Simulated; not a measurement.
**Ca3GeO, a database entry at a rescaled volume**

```
Ca O Ge
1.0
     4.73393    0.00000    0.00000
     0.00000    4.73393    0.00000
     0.00000    0.00000    4.73393
Ca O Ge
3 1 1
Direct
  0.50000 0.50000 0.00000
  0.00000 0.50000 0.50000
  0.50000 0.00000 0.50000
  0.50000 0.50000 0.50000
  0.00000 0.00000 0.00000
```

Method: r2SCAN, no spin polarisation; PAW, plane waves to 500 eV, 7×7×7 Γ-centred mesh, fermi-dirac occupations (width 0.1 eV), atoms fixed.

Task: Is the cell too large or too small?

Result: The pressure is -1.2 GPa (compression positive), so with the atoms held at these fractions the cell would first shrink.

Task: Is it stable against the elements?

Result: -1.74 eV an atom against the elements' usual phases (free molecules for gases, crystals otherwise, with no correction for O₂ or N₂), so it is bound against them; other compounds may still compete. Relaxing would lower it.

Task: Is there a gap?

Result: Counting bands on this mesh leaves a gap of 0.27 eV, but it is narrow, so a finer mesh and a narrower smearing would have to settle it.

Task: What do density and ELF say about some of the short contacts?

Result: Ca–O at 2.37 Å: least valence density 0.27 e/Å³ and ELF 0.08 there. Ge–Ca at 3.35 Å: least valence density 0.11 e/Å³ and ELF 0.13 there. These are pseudo-fields; inside the PAW spheres they differ from the all-electron ones.

Task: Give the Bader charges.

Result: Bader charges in e: Ca +1.37, Ge -2.55, O -1.56. In the mean Ca gives up most and Ge takes most.

Origin: a database entry at a rescaled volume. Caveats: the gap is not wide against the smearing.

Cost: the run behind this (5 atoms in its input) took 40 s (wall time) on one thread (processor not recorded). The program was a development build.
